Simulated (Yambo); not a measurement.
**InTe: optical spectrum with PBEsol**

The system is InTe.

```
Te In
1.0
     0.00000    3.08000    3.08000
     3.08000    0.00000    3.08000
     3.08000    3.08000    0.00000
Te In
1 1
Direct
  0.50000 0.50000 0.50000
  0.00000 0.00000 0.00000
```

```json
{
 "Program": "Yambo 5.3.0",
 "Task": "optical spectrum",
 "Functional": "PBEsol",
 "Potentials or basis": "PseudoDojo 0.4.1 SR PBEsol standard",
 "Cutoff": "1088 eV",
 "Density cutoff": "4354 eV",
 "k mesh": "10 × 10 × 10",
 "Occupations": "fermi-dirac, width 0.05 eV",
 "Spin": "no spin polarisation",
 "k mesh of the self-consistent run": "10 × 10 × 10",
 "Direction of the field or of q to 0": "x",
 "Broadening": "0.1 eV",
 "Kernel": "adiabatic LDA",
 "Top of the energy range": "20 eV",
 "Energy points": "200",
 "Correction of the levels": "none",
 "Bands in the response": "40",
 "Cutoff of the response matrix": "3 Ry"
}
```

* Band gap on the k mesh, mean-field level: none (metal or under the smearing width)

Dielectric function (along the field direction of the input):
```csv
energy (eV),real part,imaginary part
0.30,13.48,0.12
0.90,15.23,0.55
1.61,18.70,5.05
2.31,13.34,27.67
3.02,-1.99,13.75
3.62,-0.73,10.08
4.32,-6.41,6.86
5.03,-2.43,4.58
5.73,-0.96,3.13
6.33,-1.99,4.72
7.04,-1.84,2.30
7.74,-2.17,2.06
8.44,-0.97,1.62
9.05,-1.14,1.10
9.75,-0.79,0.76
10.45,-0.44,0.55
11.16,-0.23,0.63
11.76,-0.04,0.46
12.46,0.01,0.41
13.17,0.21,0.39
13.87,0.34,0.30
14.47,0.44,0.24
15.18,0.56,0.34
15.88,0.63,0.26
16.58,0.82,0.38
17.19,0.61,0.49
17.89,0.72,0.39
18.59,0.62,0.40
19.30,0.66,0.38
20.00,0.69,0.42
```

Run time: 3.2 min on 1 thread of Intel(R) Xeon(R) Platinum 8259CL CPU @ 2.50GHz (Skylake/Cascade Lake) (shared host).

Caveat: the LDA kernel is used on GGA states, which is inconsistent by a few percent; the intraband (Drude) term of the metal is left out; the ground state has no gap, which makes the many-body step unreliable; these spectra lack excitons. The run has no spin-orbit coupling, so splittings on Te are missing.
